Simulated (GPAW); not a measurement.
Runs of GPAW 26.7.0 on AlAs. Symmetry: F-43m, No. 216, cubic system. Conventional cell: a = 5.661 Å, b = 5.661 Å, c = 5.661 Å, α = 90.00°, β = 90.00°, γ = 90.00°. As (site symmetry -43m) has 4 Al at 2.45 Å as nearest neighbours. Al (site symmetry -43m) is surrounded by 4 As at 2.45 Å. 

```csv
task,level,potentials or basis,spin,k mesh,cutoff (eV),maxiter,band path,band points,spin axis theta (degrees),spin axis phi (degrees),mesh quality,gap on the mesh (eV),pressure (GPa),V0 of scaled cells (Å³/atom),B0 (GPa)
band structure,MS2,"GPAW PAW data sets (gpaw-data 1.2.1), pw","SOC, no magnetisation",8 × 8 × 8,600,150,"GXWKGLUWLK,UX",60,90,45,not flagged,(b),1.0,-,-
equation of state,LDA,"PAW data sets generated in the run's folder for this functional, pw",off,8 × 8 × 8,600,150,-,-,-,-,not flagged,-,-,(c),76
single point,HSE03,"GPAW PAW data sets (gpaw-data 1.2.1), pw",off,4 × 4 × 4,450,60,-,-,-,-,coarse,(a),-,-,-
band structure,WC,"PAW data sets generated in the run's folder for this functional, pw","SOC, no magnetisation",8 × 8 × 8,600,150,"GXWKGLUWLK,UX",60,0,0,not flagged,1.21,0.8,-,-
equation of state,optB88-vdW,"GPAW PAW data sets (gpaw-data 1.2.1), pw",off,8 × 8 × 8,600,150,-,-,-,-,not flagged,-,-,23.56,(d)
band structure,M06-L,"GPAW PAW data sets (gpaw-data 1.2.1), pw","SOC, no magnetisation",8 × 8 × 8,600,150,"GXWKGLUWLK,UX",80,54.7,45,not flagged,1.38,1.6,-,-
equation of state,OLYP+D4,"PAW data sets generated in the run's folder for this functional, pw",off,8 × 8 × 8,600,150,-,-,-,-,not flagged,-,-,21.93,80
```

Alike in all rows: cell as given; smearing fermi-dirac 0.05 eV.

Task: Fill in the values left out.

Result: (a) 2.18; (b) 1.68; (c) 22.38; (d) 67.

Caveats: some runs use coarse meshes; the PAW data sets were made with another functional, which shifts forces and pressure a little (some runs); spin-orbit coupling was added after a scalar SCF, so levels and gaps hold it while energy, forces, pressure and moments don't (some runs); this program's spin-orbit splittings come out too wide for heavy elements (some runs); exact exchange converges slowly with the k mesh, and this mesh is small (some runs).

A k mesh can miss the band edges, and rows without SOC leave out spin-orbit coupling on As.

Runs at the PBE level aren't shown here.

Wall-clock times with 2 atoms in the input: WC band structure, 15 s; LDA equation of state, 35 s; OLYP+D4 equation of state, 38 s; optB88-vdW equation of state, 41 s; MS2 band structure, 43 s; M06-L band structure, 69 s; HSE03 single point, 3.2 min. They ran on one thread of Intel Xeon 6975P-C (Granite Rapids). This isn't a like-for-like benchmark. The hosts were shared with other jobs, which can slow a run.
